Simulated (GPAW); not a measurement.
Runs of GPAW 26.7.0 on MnS. Symmetry: Fm-3m, No. 225, cubic system. Conventional cell: a = 5.209 Å, b = 5.209 Å, c = 5.209 Å, α = 90.00°, β = 90.00°, γ = 90.00°. Mn (site symmetry m-3m) has 6 S at 2.60 Å as nearest neighbours. Around S (site symmetry m-3m) lie 6 Mn at 2.60 Å. 

```csv
task,level,potentials or basis,cell,k mesh,cutoff (eV),smearing,maxiter,band path,band points,eigensolver,convergence,gap on the mesh (eV),pressure (GPa),moment (μB)
band structure,r2SCAN,"GPAW PAW data sets (gpaw-data 1.2.1), pw",as given,9 × 9 × 9,600,fermi-dirac 0.05 eV,150,"GXWKGLUWLK,UX",60,-,-,-,0.9,4.97
single point,PBE,"GPAW PAW data sets (gpaw-data 1.2.1), pw",as given,9 × 9 × 9,600,gaussian 0.024 eV,150,-,-,-,-,none,-2.9,4.70
single point,PBEsol,"PAW data sets generated in the run's folder for this functional, pw",as given,9 × 9 × 9,600,gaussian 0.1 eV,150,-,-,-,-,none,(c),4.66
band structure,BLYP,"PAW data sets generated in the run's folder for this functional, pw",as given,9 × 9 × 9,600,fermi-dirac 0.05 eV,150,"GXWKGLUWLK,UX",80,davidson,-,-,1.2,4.62
single point,LDA,"the program's PAW data sets (release 1.2.1) made for this functional, pw",as given,7 × 7 × 7,450,fermi-dirac 0.05 eV,120,-,-,-,default,none,-11.6,4.56
band structure,LDA,"the program's PAW data sets (release 1.2.1) made for this functional, pw",as given,9 × 9 × 9,600,fermi-dirac 0.05 eV,150,"GXWKGLUWLK,UX",80,-,-,-,-11.7,(b)
band structure,PBE,"GPAW PAW data sets (gpaw-data 1.2.1), pw",as given,9 × 9 × 9,600,fermi-dirac 0.05 eV,150,"GXWKGLUWLK,UX",80,-,-,-,-3.0,(a)
relaxation of cell and atoms,BLYP+D3(BJ),"PAW data sets generated in the run's folder for this functional, pw",relaxed,9 × 9 × 9,600,fermi-dirac 0.05 eV,150,-,-,davidson,density=1e-05 forces=0.0001,none,-0.5,(d)
```

Alike in all rows: spin collinear, ferromagnetic start.

**Question.** Fill in the values left out.

**Answer.** (a) 4.69; (b) 4.53; (c) -7.2; (d) 4.11.

Caveats: a cell with one magnetic atom can't hold antiferromagnetic order, which such compounds often take; semilocal functionals often make such compounds metallic where correlation or magnetic order opens a gap, which also shifts bond lengths; the PAW data sets were made with another functional, which shifts forces and pressure a little (some runs); the cutoff is short for stress and forces, so pressures can be off by a GPa or more (some runs); each step starts from the last one's moments, so a moment once lost doesn't come back (some runs); the real-space grid changes only in steps as the cell moves (some runs).

A k mesh can miss the band edges.

A gap of «none» marks a metal or a gap under the smearing width.

Not every run made on this cell is shown here.

Timing: 8 timed runs behind this (inputs of 2 atoms) took 8.3 s to 13 min of wall time each (median 98 s), on one thread of Arm Neoverse V1 or Intel Xeon at 2.3 GHz. For example: LDA single point, 8.3 s; PBE single point, 43 s; PBE band structure, 98 s; LDA band structure, 99 s; r2SCAN band structure, 4.9 min; BLYP+D3(BJ) cell relaxation, 13 min. This isn't a like-for-like benchmark. The hosts were shared, so the times are rough.
